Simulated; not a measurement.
# NiS2 (Vaesite): single point with PBEsol

NiS2 (Vaesite):

```
Ni S
1.0
     5.68730    0.00000    0.00000
     0.00000    5.68730    0.00000
     0.00000    0.00000    5.68730
Ni S
4 8
Direct
  0.00000 0.50000 0.50000
  0.50000 0.50000 0.00000
  0.50000 0.00000 0.50000
  0.00000 0.00000 0.00000
  0.39550 0.10450 0.89550
  0.10450 0.89550 0.39550
  0.89550 0.39550 0.10450
  0.60450 0.60450 0.60450
  0.60450 0.89550 0.10450
  0.89550 0.10450 0.60450
  0.10450 0.60450 0.89550
  0.39550 0.39550 0.39550
```

- Program: an electronic-structure code
- Task: single point
- Functional: PBEsol
- Potentials or basis: built-in PAW
- Cutoff: 420 eV (not typed: the program's choice for these potentials)
- k mesh: 4 × 4 × 4
- Occupations: fermi-dirac, width 0.05 eV
- Spin: collinear spin, ferromagnetic start
- Starting moments: [1.5, 1.5, 1.5, 1.5, 0.0, 0.0, 0.0, 0.0, 0.0, 0.0, 0.0, 0.0] μB
- Fixed moment: 6 μB

* Pressure: -5.9 GPa
* Largest force: 0.552 eV/Å
* Net moment: 6.00 μB per cell
* Absolute moment: 6.04 μB per cell
* Site moments: Ni +1.02; S +0.14 μB

Forces on the atoms (eV/Å):
```
Ni   0.000  0.000  0.000
Ni   0.000  0.000  0.000
Ni   0.000  0.000  0.000
Ni   0.000  0.000  0.000
S   -0.318  0.318 -0.318
S    0.318 -0.318 -0.318
S   -0.318 -0.318  0.318
S    0.318  0.318  0.318
S    0.318 -0.318  0.318
S   -0.318  0.318  0.318
S    0.318  0.318 -0.318
S   -0.318 -0.318 -0.318
```

Wall time 7.3 s on 4 threads of Arm Neoverse V1, with other jobs on the host, peak memory 0.73 GiB.

Caveat: the total moment is fixed, so each spin has its own Fermi level; the PAW data sets come from PBE, with cores solved anew for the run's functional, which leaves a small shift of forces and pressure; the thresholds are loose for stress.
